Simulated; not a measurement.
## CoSi: the effect of functional

CoSi:

```xyz
2
Lattice="2.7437 0.0000 0.0000 0.0000 2.7437 0.0000 0.0000 0.0000 2.7437" Properties=species:S:1:pos:R:3 pbc="T T T"
Co    0.0000    0.0000    0.0000
Si    1.3719    1.3719    1.3719
```

Measurements of this composition are mostly on another form, of space group No. 198.

The cell isn't the ideal one: volume scaled by 0.96.

Alike in all runs:

* Program: an electronic-structure code
* Task: single point
* Potentials or basis: all-electron LAPW, scalar-relativistic
* Basis error allowed: 0.001 eV/atom
* k mesh: 10 × 10 × 10
* Occupations: fermi-dirac, width 0.05 eV
* Spin: collinear spin, ferromagnetic start
* Starting moments: [2.0, 0.0] μB

| functional | cutoff | pressure (GPa) | moment (μB) |
| --- | --- | --- | --- |
| LDA | 282 eV (chosen from the basis error) | -4.2 | 0.27 |
| PBEsol | 281 eV (chosen from the basis error) | ? | ? |
| r2SCAN | 281 eV (chosen from the basis error) | 5.1 | 0.94 |

Q: What does the run with functional PBEsol give?

A: Pressure 2.6 GPa; moment 0.51 μB.

Wall times with 2 atoms in the input: PBEsol single point, 4 s; LDA single point, 4.9 s; r2SCAN single point, 8.8 s. They ran on 2 threads of AMD EPYC 9R45 (Zen 5). Each time covers all that its run computed. The hosts were shared with other jobs. The program was a development build.
